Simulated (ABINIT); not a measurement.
Crystal: SnPt.

```
Pt Sn
1.0
     4.10140    0.00000    0.00000
    -2.05070    3.55192    0.00000
     0.00000    0.00000    5.44050
Pt Sn
2 2
Direct
  0.00000 0.00000 0.50000
  0.00000 0.00000 0.00000
  0.66667 0.33333 0.75000
  0.33333 0.66667 0.25000
```

- Program: ABINIT 10.8.3 (patched build)
- Task: relaxation of cell and atoms
- Functional: PBE
- Potentials or basis: JTH PAW PBE v2.0
- Cutoff: 599 eV
- k mesh: 5 × 5 × 3
- Occupations: fermi-dirac, width 0.05 eV
- Spin: no spin polarisation

At the start: pressure 7.8 GPa; volume 19.81 Å³/atom.

Task: How do energy, volume and symmetry change on relaxing?

Result: Over 7 steps the energy falls by 26.3 meV/atom and the volume is 20.96 Å³/atom (+5.8 %); space group P6_3/mmc (No. 194, to 0.05 Å).

The path:
```csv
step,energy change (eV),largest force (eV/Å),pressure (GPa),volume (Å³)
1,0.0000,0.0000,7.82,79.26
2,-0.0711,0.0000,4.18,81.17
3,-0.1040,0.0000,0.36,83.52
4,-0.1045,0.0000,0.01,83.77
5,-0.1048,0.0000,-0.12,83.87
6,-0.1050,0.0000,-0.12,83.90
7,-0.1051,0.0000,-0.04,83.85
```

Final structure:
```yaml
crystal:
  lattice:
    - [4.18733, 0.00000, 0.00000]
    - [-2.09367, 3.62634, 0.00000]
    - [0.00000, 0.00000, 5.52188]
  atoms:
    - { symbol: Pt, position: [0.00000, 0.00000, 0.50000] }
    - { symbol: Pt, position: [0.00000, 0.00000, 0.00000] }
    - { symbol: Sn, position: [0.66667, 0.33333, 0.75000] }
    - { symbol: Sn, position: [0.33333, 0.66667, 0.25000] }
```

Caveat: the k mesh is coarse (spacing up to 0.38 Å⁻¹), so the values aren't converged.

The PBE cell relaxation behind this (4 atoms in its input) took 2.9 min of wall time on one thread of AMD EPYC 9R45 (Zen 5). Launch command: `abinit run.abi > log 2>&1`. The host was shared with other jobs.
